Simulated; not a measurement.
Working through a run that restarts from a saved state of LaIr2, space group Fd-3m

Computed with an electronic-structure code, Python API.

Notebook, run cell by cell (the value of a cell's last expression is shown):

```python
import dft
import numpy as np

SETTINGS = {
    "smearing_width": 0.1,
    "cutoff_ev": 420,
}

vectors = np.array([
    [0.0, 3.843, 3.843],
    [3.843, 0.0, 3.843],
    [3.843, 3.843, 0.0],
])
system = (
    dft.Lattice.of(vectors)
    .atom("La", [0.0, 0.0, 0.0])
    .atom("La", [0.25, 0.25, 0.25])
    .atom("Ir", [0.625, 0.625, 0.625])
    .atom("Ir", [0.125, 0.625, 0.625])
    .atom("Ir", [0.625, 0.625, 0.125])
    .atom("Ir", [0.625, 0.125, 0.625])
)
```

```python
base = system.calculation()
base = base.functional(dft.Functional.PBE).occupations(dft.OccupationsMethod.GAUSSIAN, width=SETTINGS["smearing_width"])
base = base.basis(SETTINGS["cutoff_ev"])
coarse = base.kpoints(*(3, 3, 3)).checkpoint(write="lair2.run").run().report
warm = base.kpoints(*(5, 5, 5)).checkpoint(read="lair2.run").run().report
cold = base.kpoints(*(5, 5, 5)).run().report
for label, rep in (("coarse", coarse), ("fine, from the saved density", warm), ("fine, fresh start", cold)):
    print(f"{label:30s} F = {rep['free_energy_ev']:.5f} eV  iterations {rep['n_iterations']}")
```

    coarse                         F = -60245.72949 eV  iterations 6
    fine, from the saved density   F = -60245.63003 eV  iterations 6
    fine, fresh start              F = -60245.63003 eV  iterations 7

Caveats:
- Absolute energies stand on the zero of these potentials, so only differences at equal settings mean something. A total without «per atom» is that of the cell as typed.
- The mesh is modest for a metal, so energies can be off by several to tens of meV an atom and pressures by half a GPa or more; differences at equal mesh fare better.
- Spin-orbit coupling, which matters for elements this heavy, is left out.
- The starting cell is as deposited in a crystallographic database; the results hold for this polymorph, which needn't be the stable one.
- The whole script took 4.9 s on 1 thread of Intel(R) Xeon(R) 6975P-C (Granite Rapids), on a shared host, peak memory 0.5 GiB.

(Lines on the test bed's own set-up are left out of the output.)
